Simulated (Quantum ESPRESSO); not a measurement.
Runs of Quantum ESPRESSO 7.5 on KNbO3. Symmetry: P4mm, No. 99, tetragonal system. Conventional cell: a = 3.996 Å, b = 3.996 Å, c = 4.063 Å, α = 90.00°, β = 90.00°, γ = 90.00°. Nb (site symmetry 4mm) has 5 O at 1.85 to 2.00 Å as nearest neighbours. K (site symmetry 4mm) has 12 O at 2.79 to 2.91 Å as nearest neighbours. O (site symmetry 2mm) has 2 Nb at 2.00 Å as nearest neighbours. Around O (site symmetry 4mm) lie 1 Nb at 1.85 Å. Measurements of this composition are mostly on another form, of space group No. 38.

```tsv
task	level	potentials or basis	U	cell	k mesh	cutoff (eV)	rVV10 parameter b	mixing beta	start of the occupations	hubbard projectors	form of the LDA correlation	other keys	mesh quality	gap on the mesh (eV)	pressure (GPa)	largest force (eV/Å)
phonons	rPW86PBE+rVV10	PseudoDojo 0.4.1 SR PBE standard	-	relaxed	4 × 4 × 4, shifted	1143	6.3	0.5	-	-	-	-	not flagged	-	0.0	-
Berry-phase polarisation	LDA+U	JTH 2.0 LDA	Nb d U = 3 eV	relaxed	3 × 3 × 3	490	-	0.3	default	atomic	PW92	verbose = yes	coarse	2.10	-	-
Wannier functions	LDA	PseudoDojo 0.4.1 SR LDA standard	-	as given	4 × 4 × 4	1143	-	0.5	-	-	PW92	-	not flagged	1.50	-7.0	(b)
Berry-phase polarisation	LDA	PseudoDojo 0.4.1 SR LDA standard	-	relaxed	3 × 3 × 3	1143	-	0.5	-	-	PW92	-	coarse	(a)	-6.6	-
phonons	BLYP	PseudoDojo 0.4.1 SR PBE standard	-	relaxed	4 × 4 × 4, shifted	1143	-	0.5	-	-	-	-	not flagged	-	7.2	-
phonons	rev-vdW-DF2	PseudoDojo 0.4.1 SR PBE standard	-	relaxed	4 × 4 × 4, shifted	1143	-	0.5	-	-	-	-	not flagged	-	0.0	-
energy-loss spectrum	PBEsol	GBRV 1.5 PBEsol	-	as given	2 × 2 × 2, shifted	612	-	0.5	-	-	-	startingwfc = atomic; verbose = yes	coarse	-	-2.7	2.04
```

Alike in all rows: no spin polarisation; smearing fermi-dirac 0.05 eV.

Fill in the values left out.

(a) 1.88; (b) 0.07.

Caveats: some runs use coarse meshes; the potentials were made for another functional, which shifts forces and pressure (some runs); some modes are imaginary (some runs); with symmetry on, the polarisation can be off by several percent (some runs); an odd mesh through Γ misses points on the zone boundary, where band edges often lie (some runs); the cutoff is low for these files, which shifts pressure and relaxed volume (some runs); the Wannier minimisation didn't converge (some runs); the cell is more than 3 GPa from zero pressure, which shifts response properties (some runs).

A k mesh can miss the band edges, and the runs leave out spin-orbit coupling on Nb.

Runs at the PBE level aren't shown here.

Time and hardware: 7 timed runs behind this took 2.3 to 24 min of wall time each (median 13 min), on one thread of Arm Neoverse V1 or Arm Neoverse V2. Among them: BLYP phonon run, 17 min; rev-vdW-DF2 phonon run, 24 min. Each time covers all that its run computed. The hosts were shared, so the times are rough.
